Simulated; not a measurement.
# Mg on an Al site in AlN, calculated

All numbers are calculated (PBE, collinear spin where a state has unpaired electrons to hold, no spin-orbit coupling; PAW set soft_2, 420 eV, k-mesh 2×2×2 shifted by half a step), not measured.

The relaxed host crystal (Kohn–Sham gap 4.03 eV over the whole zone):

```xyz
4
Lattice="3.1302 0.0000 0.0000 -1.5651 2.7108 0.0000 0.0000 0.0000 5.0180" Properties=species:S:1:pos:R:3 pbc="T T T"
Al    1.5651    0.9036    2.5052
Al    0.0000    1.8072    5.0142
N     1.5651    0.9036    4.4197
N     0.0000    1.8072    1.9107
```

Supercell of 36 atoms, rows of the matrix [[-2,-1,1],[1,-1,1],[1,2,1]] times the cell vectors; Mg on an Al site at (0.667, 0.333, 0.499) in fractions of the cell above. Atoms are relaxed at the host's cell; charged cells sit in a uniform background.

Distances from the Mg atom (Å), by shell of the perfect crystal:

```
shell  perfect crystal             charge 0            charge -1
  4 N             1.91  2.04 (2.02 to 2.10)  2.03 (2.02 to 2.06)
 6 Al             3.09  3.11 (3.07 to 3.14)  3.10 (3.09 to 3.11)
  1 N             3.10                 3.05                 3.09
 6 Al             3.13                 3.14                 3.13
```

```tsv
charge	moment of the cell (μB)	moment on Mg (μB)	gap of the cell on the mesh (eV)	carriers
0	1.00	0.01	0.00	in a band of the host or near its edge
-1	0.00	0.00	5.00	none in the bands
```

On this mesh the host's own supercell has a gap of 5.22 eV.

At charge 0 a carrier lies in a band of the host or at its edge (levels aligned by the semicore states), so it isn't shown to be bound to the defect (semilocal functionals spread carriers too far and can miss a bound one), and no level is taken from that state. At charge 0 one N atom holds 0.17 μB, more than any other, so the carrier is partly trapped there.

Where are the charge-transition levels, and which charge is stable?

No transition between neighbouring charges can be given. Lowest charge for a Fermi level at mid gap: -1, at the conduction band bottom: -1 (among the charges 0, -1). With the Fermi level at the valence band top the state -1 costs 3.63 eV, and 1.61 eV with the Fermi level at mid gap, which lies 2.02 eV above the valence band top; atoms are taken from and to the elements' standard states.

No formation energy is given for the neutral state, since the neutral cell holds a carrier in a band.

Caveats: semilocal functionals make gaps too small, which shifts levels too; small supercell, so energies and levels can be off by tenths of an eV; the atoms kept the symmetry of the start, so a distorted state could lie lower.

Timing: 6 of the runs behind this took 0.82 to 27 s of wall time each (median 3.5 s), on 8 threads of Arm Neoverse V2. For example: PBE cell relaxation (4 atoms), 1.4 s; PBE single point (36 atoms), 1.8 s; PBE phonon run, 5.3 s; PBE relaxation (2 runs, 36 atoms), 7.8 to 27 s each. Launch command: `dft run input.yaml --threads 8 --pin off --max-ram 16384MiB --backend cpu --events-out ev --progress --plain --runs-dir out`. Each time covers all that its run computed. The machines were shared, and the program was a development build.
